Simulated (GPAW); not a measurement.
# HgSe (F-43m) in GPAW: settings compared

One crystal, HgSe, is run at these levels: PBEsol, WC, SOGGA, PBE, BP86+D4; tasks: Fermi surface, equation of state.

All numbers are computed with GPAW 26.7.0; they aren't measurements. Logs are shortened: lines on timing, memory, paths and dates and some standing lists are left out, and cuts for length are marked. The log counts tension as positive stress, the text compression.

**What was measured.**

From “The pseudo-binary mercury chalcogenide alloy HgSe0.7S0.3 at high pressure: a mechanism of the zinc blende/cinnabar reconstructive phase transition”, 2002, arxiv:cond-mat/0209548, for a bulk crystal of HgSe: bulk modulus 51.6 ± 0.2 GPa.

How close the calculation comes is told below.

## (1) The crystal as given

The structure is cubic, space group F-43m (No. 216). The conventional cell has a = 6.078 Å, b = 6.078 Å, c = 6.078 Å, α = 90.00°, β = 90.00°, γ = 90.00°. Hg (site symmetry -43m) is surrounded by 4 Se at 2.63 Å. Around Se (site symmetry -43m) lie 4 Hg at 2.63 Å.

## (2) Fermi surface, PBEsol

The input, run.py:

```python
import json
import numpy as np
from ase.dft.bandgap import bandgap
from ase.io import write
from ase.spacegroup import crystal
from ase.units import GPa
from gpaw import GPAW, PW, setup_paths

setup_paths.insert(0, '.')

# Hg 4a
# Se 4c
atoms = crystal(['Hg', 'Se'],
                basis=[[0.0, 0.0, 0.0],
                       [0.25, 0.25, 0.25]],
                spacegroup=216, setting=1,  # F-43m
                cellpar=[6.078, 6.078, 6.078, 90.0, 90.0, 90.0],
                primitive_cell=True)

calc = GPAW(mode=PW(600),
            xc='PBEsol',
            kpts={'size': (8, 8, 8), 'gamma': True},
            occupations={'name': 'fermi-dirac', 'width': 0.05},
            nbands=18,
            convergence={'density': 1e-05, 'energy': 1e-05},
            maxiter=150,
            txt='gpaw.txt')
atoms.calc = calc
energy = atoms.get_potential_energy()
forces = atoms.get_forces()
stress = atoms.get_stress()
calc.write('gs.gpw')
write('result.traj', atoms)
print(f'Energy: {energy:.6f} eV')
print('Forces (eV/A):')
print(forces.round(4))
print('Stress (GPa):', (stress / GPa).round(3))
print('Fermi level:', round(calc.get_fermi_level(), 4), 'eV')
print(f'Gap: {bandgap(calc)[0]:.4f} eV, direct: {bandgap(calc, direct=True)[0]:.4f} eV')

size = (12, 12, 12)
dense = calc.fixed_density(kpts={'size': size, 'gamma': True}, update_fermi_level=True,
                           convergence={'bands': 'CBM+2.0', 'eigenstates': 1e-7}, txt='dense.txt')
ef = dense.get_fermi_level()
index = np.round(dense.get_bz_k_points() * size).astype(int) % size
recip = 2 * np.pi * atoms.cell.reciprocal()
sheets = []
for s, e_kn in enumerate(dense.eigenvalues()):
    for n in range(e_kn.shape[1] - 2):
        if e_kn[:, n].min() < ef < e_kn[:, n].max():
            e = np.empty(size)
            e[tuple(index.T)] = e_kn[dense.get_bz_to_ibz_map(), n] - ef
            de = np.array([(np.roll(e, -1, c) - np.roll(e, 1, c)) * size[c] / 2 for c in range(3)])
            v = np.linalg.norm(np.einsum('vc,cxyz->vxyz', np.linalg.inv(recip), de), axis=0)
            w = np.exp(-(e / 0.1)**2) / (0.1 * np.pi**0.5)
            sheets.append({'spin': s, 'band': n, 'filled': (e < 0).mean(), 'dos': w.mean(), 'bottom': e.min(), 'top': e.max(),
                           'velocity': (w * v).sum() / w.sum() * 1.519267e5, 'slice': e[:, :, 0].round(3).tolist()})
            print(f'spin {s} band {n}: filled share {sheets[-1]["filled"]:.3f}, from {e.min():.3f} to {e.max():.3f} eV,',
                  f'{w.mean():.3f} states/eV, mean velocity {sheets[-1]["velocity"]:.3e} m/s')
print('Fermi level on the dense mesh:', round(ef, 4), 'eV,', len(sheets), 'sheets')
json.dump({'ef': ef, 'sheets': sheets}, open('fermi.json', 'w'))
```

Potentials or basis: PAW data sets generated in the run's folder for this functional, pw.

Command:

```bash
> gpaw-setup -f PBEsol Hg Se
> OMP_NUM_THREADS=1 python run.py
```

gpaw.txt:

```text
__  _  _
 | _ |_)|_||  |
 |__||  | ||/\| - 26.7.0

Input parameters:
  mode=PW(ecut=600.0),
  convergence={'density': 1e-05, 'energy': 1e-05},
  kpts=MonkhorstPack(size=(8, 8, 8), gamma=True),
  maxiter=150,
  nbands=18,
  occupations=Occupations(name='fermi-dirac', width=0.05),
  xc=XC(name='PBEsol')

Diagonalizing LCAO Hamiltonian
Converting LCAO to pw mode

            Se

       Hg

Atoms  # Å, Bohr magnetons
|   | symbol |        x |        y |        z |    initial magnetic moments |
|---|--------|----------|----------|----------|-----------------------------|
| 0 |     Hg | 0.000000 | 0.000000 | 0.000000 | ( 0.0000,  0.0000,  0.0000) |
| 1 |     Se | 1.519500 | 1.519500 | 1.519500 | ( 0.0000,  0.0000,  0.0000) |

Unit cell  # Å
| periodic |        x |        y |        z |  lengths |    angles |
|----------|----------|----------|----------|----------|-----------|
|      yes | 0.000000 | 3.039000 | 3.039000 | 4.297795 | 60.000000 |
|      yes | 3.039000 | 0.000000 | 3.039000 | 4.297795 | 60.000000 |
|      yes | 3.039000 | 3.039000 | 0.000000 | 4.297795 | 60.000000 |

Number of symmetries: 24
Symmetry operations  # r_c * U_cc + t_c -> r_c
|    | kind |            matrix            |
|----|------|------------------------------|
|  0 |  E   |  1, 0, 0,  0, 1, 0,  0, 0, 1 |
|  1 |  σ   |  1, 0, 0,  0, 0, 1,  0, 1, 0 |
|  2 |  σ   |  1, 0,-1,  0, 1,-1,  0, 0,-1 |
|  3 |  C3  |  1, 0,-1,  0, 0,-1,  0, 1,-1 |
|  4 |  C3  |  1,-1, 0,  0,-1, 1,  0,-1, 0 |
|  5 |  σ   |  1,-1, 0,  0,-1, 0,  0,-1, 1 |
|  6 |  σ   |  0, 1, 0,  1, 0, 0,  0, 0, 1 |
|  7 |  C3  |  0, 1, 0,  0, 0, 1,  1, 0, 0 |
|  8 |  C2  |  0, 1,-1,  1, 0,-1,  0, 0,-1 |
|  9 |  S4  |  0, 1,-1,  0, 0,-1,  1, 0,-1 |
| 10 |  C3  |  0, 0, 1,  1, 0, 0,  0, 1, 0 |
| 11 |  σ   |  0, 0, 1,  0, 1, 0,  1, 0, 0 |
| 12 |  S4  |  0, 0,-1,  1, 0,-1,  0, 1,-1 |
| 13 |  C3  |  0, 0,-1,  0, 1,-1,  1, 0,-1 |
| 14 |  S4  |  0,-1, 1,  1,-1, 0,  0,-1, 0 |
| 15 |  C2  |  0,-1, 1,  0,-1, 0,  1,-1, 0 |
| 16 |  C3  |  0,-1, 0,  1,-1, 0,  0,-1, 1 |
| 17 |  S4  |  0,-1, 0,  0,-1, 1,  1,-1, 0 |
| 18 |  S4  | -1, 1, 0, -1, 0, 1, -1, 0, 0 |
| 19 |  C3  | -1, 1, 0, -1, 0, 0, -1, 0, 1 |
| 20 |  C3  | -1, 0, 1, -1, 1, 0, -1, 0, 0 |
| 21 |  S4  | -1, 0, 1, -1, 0, 0, -1, 1, 0 |
| 22 |  σ   | -1, 0, 0, -1, 1, 0, -1, 0, 1 |
| 23 |  C2  | -1, 0, 0, -1, 0, 1, -1, 1, 0 |

BZ-sampling:
  Number of BZ points: 512
  Number of IBZ points: 29

  Monkhorst-Pack size: [8, 8, 8]
  Monkhorst-Pack shift: [0.0625, 0.0625, 0.0625]

K-points  # in reciprocal-cell coordinates
|     |                                coordinates |     weight |
|-----|--------------------------------------------|------------|
|   0 | (  0.00000000,   0.00000000,   0.00000000) | 0.00195312 |
|   1 | (  0.12500000,   0.12500000,   0.00000000) | 0.01171875 |
|   2 | (  0.12500000,   0.12500000,   0.12500000) | 0.01562500 |
|   3 | (  0.25000000,   0.12500000,   0.12500000) | 0.02343750 |
|   4 | (  0.25000000,   0.25000000,   0.00000000) | 0.01171875 |
|   5 | (  0.25000000,   0.25000000,   0.12500000) | 0.04687500 |
|   6 | (  0.25000000,   0.25000000,   0.25000000) | 0.01562500 |
|   7 | (  0.37500000,   0.25000000,  -0.37500000) | 0.04687500 |
|   8 | (  0.37500000,   0.25000000,   0.12500000) | 0.04687500 |
|   9 | (  0.37500000,   0.25000000,   0.25000000) | 0.04687500 |
| ... |                                            |            |
|  28 | (  0.50000000,   0.50000000,   0.50000000) | 0.00781250 |

Plane wave coefficients: 1895
Cutoff: 600.0 eV

Spin-components: 1 (collinear spins)
Bands:           18
Projectors:      11
Spin-degeneracy: 2
Datatype:        complex128

Parallelization:
  kpt:    1
  domain: 1
  band:   1

Density:
  Valence electrons: 24.0
  Components: 1
  Grid points: [25 25 25]
  Charge: 0.0  # |e|

Potential:
  Grid points: [25 25 25]

species:
  Hg:
    name:    Mercury
    Z:       80.0
    valence: 18
    core:    62
    charge:  0.0  # [|e|]
    compensation charges:
      type: gauss
      rc: 0.41  # [Å]
      lmax: 2
    cutoffs:
      filter: 2.17  # [Å]
      core: 2.06  # [Å]
    projectors
    | kind |    occ | energy [eV] | rcut [Å] |
    |------|--------|-------------|----------|
    |   6s |  2.000 |      -6.832 |    1.307 |
    |   5p |  6.000 |     -66.590 |    1.291 |
    |   6p |  0.000 |      -1.002 |    1.291 |
    |   5d | 10.000 |      -9.910 |    1.302 |
    |    s |        |      20.379 |    1.307 |
    |    d |        |      17.301 |    1.302 |

    Using partial waves for Hg as LCAO basis

  Se:
    name:    Selenium
    Z:       34.0
    valence: 6
    core:    28
    charge:  0.0  # [|e|]
    compensation charges:
      type: gauss
      rc: 0.27  # [Å]
      lmax: 2
    cutoffs:
      filter: 1.77  # [Å]
      core: 2.67  # [Å]
    projectors
    | kind |    occ | energy [eV] | rcut [Å] |
    |------|--------|-------------|----------|
    |   4s |  2.000 |     -17.281 |    0.847 |
    |   4p |  4.000 |      -6.511 |    1.005 |
    |    s |        |       9.930 |    0.847 |
    |    p |        |      20.700 |    1.005 |
    |    d |        |       0.000 |    0.847 |

    Using partial waves for Se as LCAO basis

Reference energy: -599068.620163  # eV

eigensolver:
  PPCG
  Converge bands: occupied
  niter=2

density mixing:
  MSR1-Mixer
  Pratt-step length: 0.05
  Maximum mixing coefficient: 0.75
  Old densities: 10
  SVD Regularization: 0.005
  Good broyden scale: 1.0
  Trust region scale: 1.0
  Backstep threshold: 4.0
  History deletion threshold: 6.0
  Fourier metric: weight=20.0, sigma=0.015

occupation numbers:
  Fermi-Dirac:
    width: 0.0500  # eV

poisson solver:
  ecut: 4800.0  # eV

xc functional:
  name: PBEsol with 2 nearest neighbor stencil

convergence criteria:
- Maximum integral of absolute [dens]ity change: 1e-05 electrons / valence electron
- Maximum [total energy] change in last 3 cyles: 1e-05 eV / valence electron
- Maximum integral of absolute [eigenst]ate change: 4e-08 eV^2 / valence electron
maximum number of iterations: 150

SCF iterations
|iter     | |      energy | eigst |  dens |
|---------|-|-------------|-------|-------|
|iter:   1| |   -5.801471 | -0.16 |       |
|iter:   2| |   -5.742418 | -2.22 | -1.39 |
|iter:   3| |   -5.583243 | -1.86 | -1.43 |
|iter:   4| |   -5.594084 | -2.71 | -1.91 |
|iter:   5| |   -5.598224 | -3.24 | -2.30 |
|iter:   6| |   -5.598460 | -4.69 | -3.33 |
|iter:   7| |   -5.598512 | -5.06 | -3.74 |
|iter:   8| |   -5.598513c| -6.72 | -4.33 |
|iter:   9| |   -5.598513c| -7.60c| -5.02c|

Converged in 9 steps
Energy contributions relative to reference atoms: (reference = -599068.620163)

Energy contributions:
  Kinetic:          30.678363
  Coulomb:         -25.487098
  Zero:             -2.220383
  External:          0.000000
  Xc:               -8.569097
  Entropy:          -0.000595
  Spinorbit:         0.000000
  ----------------------------
  Free energy:      -5.598810
  Extrapolated:     -5.598513

dipole moment: (-24.392615, -24.392615, -24.392615)  # |e|*Ang

Fermi level: 4.384
Eigenvalues  # (at kpt = [0.000, 0.000, 0.000])
| band index |      eig [eV] | occ [0-2] |
|------------|---------------|-----------|
|          0 |       -58.724 |     2.000 |
|        ... |               |           |
|          5 |        -2.952 |     2.000 |
|          6 |        -2.952 |     2.000 |
|          7 |        -2.226 |     2.000 |
|          8 |        -2.226 |     2.000 |
|          9 |         3.408 |     2.000 |
|         10 |         4.330 |     1.495 |
|         11 |         4.330 |     1.495 |
|         12 |         4.330 |     1.495 |
|         13 |         9.770 |     0.000 |
|         14 |         9.770 |     0.000 |
|         15 |         9.770 |     0.000 |
|         16 |        12.769 |     0.000 |
|         17 |        15.632 |     0.000 |

No gap
No difference between direct/indirect transitions

Forces  # eV/Ang
|       x |       y |        z |
|---------|---------|----------|
| 0.00000 | 0.00000 | -0.00000 |  # Hg   0
| 0.00000 | 0.00000 |  0.00000 |  # Se   1

Stress tensor  # eV/Ang^3
|         x |         y |         z |
|-----------|-----------|-----------|
| -0.011868 | -0.000000 | -0.000000 |
| -0.000000 | -0.011868 |  0.000000 |
| -0.000000 |  0.000000 | -0.011868 |

# Writing to gs.gpw (mode='')
```

Wall time 39 s (1 thread of Arm Neoverse V2, shared host); peak memory 0.26 GiB.

Results:

- Free energy: -5.5988 eV
- Pressure: 1.9 GPa
- Band gap on the k mesh: none (metal or under the smearing width)

Spin-orbit coupling is left out, which matters for the levels of Hg.

(Part 1 of 3 ends here.)
